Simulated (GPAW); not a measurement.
The system is Cu.

```
CELL_PARAMETERS angstrom
0.00000 1.80750 1.80750
1.80750 0.00000 1.80750
1.80750 1.80750 0.00000
ATOMIC_POSITIONS crystal
Cu 0.00000 0.00000 0.00000
```

```yaml
Program: GPAW 26.7.0
Task: relaxation of cell and atoms
Functional: PBEsol
Dispersion: D3(BJ)
Potentials_or_basis: PAW data sets generated in the run's folder for this functional
Cutoff: 600 eV
Basis: pw
k_mesh: 13 × 13 × 13
Occupations: fermi-dirac, width 0.05 eV
Spin: no spin polarisation
```

At the start: pressure -11.9 GPa; volume 11.81 Å³/atom.

How do energy, volume and symmetry change on relaxing?

Over 4 steps the energy falls by 33.7 meV/atom and the volume is 10.94 Å³/atom (-7.3 %); space group Fm-3m (No. 225, to 0.05 Å).

The path:
```csv
step,energy change (eV),largest force (eV/Å),pressure (GPa),volume (Å³)
1,0.0000,0.0000,-11.90,11.81
2,-0.0250,0.0000,-6.65,11.37
3,-0.0334,0.0000,0.95,10.89
4,-0.0337,0.0000,-0.06,10.94
```

Final structure:
```yaml
crystal:
  lattice:
    - [0.00000, 1.76222, 1.76222]
    - [1.76222, 0.00000, 1.76222]
    - [1.76222, 1.76222, 0.00000]
  atoms:
    - { symbol: Cu, position: [0.00000, 0.00000, 0.00000] }
```

Caveat: with this Cu data set, volumes or pressures lay over 1.5 % or 2 GPa off other programs in two to four cells of ten; the real-space grid changes only in steps as the cell moves; pairwise dispersion overbinds metals, which lowers pressure and volume.

The PBEsol+D3(BJ) cell relaxation behind this took 17 s of wall time on one thread of AMD EPYC 9R45 (Zen 5). The host was shared with other jobs.
